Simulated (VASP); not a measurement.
## ZrO2: band structure with revPBE

**What was measured.**

From “The Role of Oxygen Vacancies in Phase Transition and the Optical Absorption Properties within Nanocrystalline ZrO2”, 2024, pmc:11173411, for a bulk crystal of ZrO2: band gap 5.83 eV (direct).

Crystal: ZrO2.

```
Zr O
1.0
     5.14870    0.00000    0.00000
     0.00000    5.20230    0.00000
    -0.84776    0.00000    5.25516
Zr O
4 8
Direct
  0.27620 0.46030 0.70900
  0.72380 0.96030 0.79100
  0.72380 0.53970 0.29100
  0.27620 0.03970 0.20900
  0.06940 0.16850 0.84630
  0.93060 0.66850 0.65370
  0.93060 0.83150 0.15370
  0.06940 0.33150 0.34630
  0.44900 0.74410 0.97920
  0.55100 0.24410 0.52080
  0.55100 0.25590 0.02080
  0.44900 0.75590 0.47920
```

| Quantity | Value |
| --- | --- |
| Program | VASP 6.6.1 |
| Task | band structure |
| Functional | revPBE |
| Potentials or basis | VASP PAW PBE potentials, release 64 (Zr_sv, O) |
| Cutoff | 520 eV |
| k mesh | 5 × 5 × 5 |
| Occupations | fermi-dirac, width 0.05 eV |
| Spin | no spin polarisation |
| Further INCAR settings | ALGO = Normal; EDIFF = 1e-06 |

* Pressure: 8.3 GPa
* Largest force: 0.150 eV/Å
* Band gap on the k mesh: 3.73 eV, indirect (least direct gap 3.78 eV)
* Band gap along the path: 3.71 eV, indirect (least direct gap 3.76 eV)

Forces on the atoms (eV/Å):
```
Zr   0.017 -0.102  0.108
Zr  -0.017 -0.102 -0.108
Zr  -0.017  0.102 -0.108
Zr   0.017  0.102  0.108
O   -0.053  0.015 -0.101
O    0.053  0.015  0.101
O    0.053 -0.015  0.101
O   -0.053 -0.015 -0.101
O   -0.059 -0.116 -0.032
O    0.059 -0.116  0.032
O    0.059  0.116  0.032
O   -0.059  0.116 -0.032
```

Stress tensor (GPa, compression positive):
```
 8.23  0.00 -0.18
 0.00  8.75  0.00
-0.18  0.00  8.07
```

Levels at the corners of the path, in eV from the valence-band top:
```csv
point,band 46,band 47,band 48,band 49,band 50,band 51
Γ,-0.50,-0.21,0.00,4.08,4.40,4.69
Y,-0.75,-0.45,-0.45,4.30,4.30,4.56
Y,-0.75,-0.45,-0.45,4.30,4.30,4.56
H,-0.72,-0.62,-0.33,3.83,3.99,4.86
H,-0.72,-0.62,-0.33,3.83,3.99,4.86
C,-0.92,-0.47,-0.47,3.90,3.90,4.92
C,-0.92,-0.47,-0.47,3.90,3.90,4.92
E,-1.00,-0.69,-0.69,4.14,4.14,4.66
E,-1.00,-0.69,-0.69,4.14,4.14,4.66
M1,-0.99,-0.67,-0.67,4.16,4.16,4.69
M1,-0.99,-0.67,-0.67,4.16,4.16,4.69
A,-0.92,-0.56,-0.56,4.33,4.33,4.65
A,-0.92,-0.56,-0.56,4.33,4.33,4.65
X,-0.55,-0.41,-0.07,3.71,4.57,4.61
X,-0.55,-0.41,-0.07,3.71,4.57,4.61
H1,-0.72,-0.62,-0.33,3.83,3.99,4.86
M,-0.99,-0.67,-0.67,4.16,4.16,4.69
D,-0.88,-0.64,-0.64,4.40,4.40,4.56
D,-0.88,-0.64,-0.64,4.40,4.40,4.56
Z,-0.81,-0.42,-0.42,4.55,4.55,4.92
Y,-0.75,-0.45,-0.45,4.30,4.30,4.56
D,-0.88,-0.64,-0.64,4.40,4.40,4.56
```

Wall time 8.4 min on 1 thread of AMD EPYC 9R45 96-Core Processor (Zen 5) (shared host), peak memory 0.48 GiB.

A measured gap of ZrO2 is 5.83 eV (direct; quoted in “The Role of Oxygen Vacancies in Phase Transition and the Optical Absorption Properties within Nanocrystalline ZrO2”, 2024, pmc:11173411); the calculated 3.71 eV misses it by -2.12 eV. Spin-orbit coupling on Zr is left out. The value is that of revPBE, without temperature or zero-point motion. Semilocal functionals fall short of measured gaps as a rule.

Caveat: the PAW data sets were made with another functional, which shifts forces and pressure a little.
